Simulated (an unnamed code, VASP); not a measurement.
**One calculation of MgSe, two programs**

```xyz
2
Lattice="2.7800 2.7800 0.0000 -2.7800 2.7800 0.0000 0.0000 2.7800 2.6955" Properties=species:S:1:pos:R:3 pbc="T T T"
Mg    0.0000    0.0000    0.0000
Se    0.0000    2.7800    0.0000
```

Change from the starting cell: in-plane strain +0.02, out-of-plane length and atoms relaxed by PAW.

Alike in both runs: functional PBEsol; k mesh 8 × 8 × 8; no spin polarisation.

The unnamed code relaxed the structure, and its values are those at the end. VASP's run is a single point on that final structure, the one shown.

|  | VASP | unnamed code |
| --- | --- | --- |
| version | VASP 6.6.1 | unnamed code |
| potentials or method | VASP PAW PBE potentials, release 64 (Mg, Se) | PAW with the unnamed code's default frozen-core files, scalar-relativistic |
| plane-wave cutoff (eV) | 520 | 420 |
| occupations | gaussian, width 0.01 eV | fixed |
| valence electrons in the cell | 8 | 26 |

```tsv
	VASP	unnamed code	unnamed code less VASP
pressure (GPa)	-1.7	-1.7	+0.08
```

The two sets of potentials don't hold the same shells in valence.

Caveats: the PAW data sets were made with another functional, which shifts forces and pressure a little (VASP). A k mesh can miss the band edges.

Cost of the runs:

|  | unnamed code | VASP |
| --- | --- | --- |
| wall time | 3.8 s | not given |
| run on | 1 thread | 1 core |
| processor | Intel Xeon Platinum 8488C (Sapphire Rapids) | Intel Xeon Platinum 8488C (Sapphire Rapids) |
| launch command | `dft run input.yaml --threads 1 --pin off --max-ram 3072MiB --backend cpu --events-out ev --progress --plain --runs-dir out` | `mpirun -np 1 vasp_std > vasp.out` |

Each time is that of a single run on a host shared with other jobs, which can slow it. The unnamed code's time covers its whole relaxation, of 3 steps. The unnamed code was a development build.
